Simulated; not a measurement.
The system is TlBr.

```
Tl Br
1.0
     3.98000    0.00000    0.00000
     0.00000    3.98000    0.00000
     0.00000    0.00000    3.98000
Tl Br
1 1
Direct
  0.00000 0.00000 0.00000
  0.50000 0.50000 0.50000
```

- Program: an electronic-structure code
- Task: relaxation of cell and atoms
- Functional: HSE03
- Potentials or basis: built-in PAW
- Cutoff: 420 eV (not typed: the program's choice for these potentials)
- k mesh: 4 × 4 × 4
- Occupations: fermi-dirac, width 0.05 eV
- Spin: no spin polarisation

At the start: volume 31.52 Å³/atom.

Where does the relaxation end?

It ends after 4 steps and the volume is 32.93 Å³/atom (+4.5 %); space group Pm-3m (No. 221, to 0.05 Å).

The path:
| step | energy change (eV) | largest force (eV/Å) | volume (Å³) |
| --- | --- | --- | --- |
| 1 | 0.0000 | 0.0000 | 63.04 |
| 2 | -0.0070 | 0.0000 | 64.68 |
| 3 | -0.0083 | 0.0000 | 65.87 |
| 4 | -0.0091 | 0.0000 | 65.87 |

Final structure:
```cif
data_structure
_symmetry_space_group_name_H-M 'P 1'
_symmetry_Int_Tables_number 1
_cell_length_a 4.0385
_cell_length_b 4.0385
_cell_length_c 4.0385
_cell_angle_alpha 90.000
_cell_angle_beta 90.000
_cell_angle_gamma 90.000
_cell_volume 65.87
loop_
_atom_site_label
_atom_site_type_symbol
_atom_site_fract_x
_atom_site_fract_y
_atom_site_fract_z
_atom_site_occupancy
Tl1 Tl 0.00000 0.00000 0.00000 1
Br1 Br 0.50000 0.50000 0.50000 1
```

Caveat: the plane-wave basis is chosen anew once the cell has moved, so the energies of steps on either side of that aren't comparable; the PAW data sets come from PBE, with cores solved anew for the run's functional, which leaves a small shift of forces and pressure.

Timing: the HSE03 cell relaxation behind this (2 atoms in its input) took 84 s of wall time on 2 threads of Intel Xeon at 2.5 GHz (Skylake/Cascade Lake), with a peak memory of 0.93 GiB. Launch command: `dft run input.yaml --threads 2 --pin off --max-ram 5632MiB --backend cpu --events-out ev --progress --plain --runs-dir out`. The host was shared with other jobs. The program was a development build.
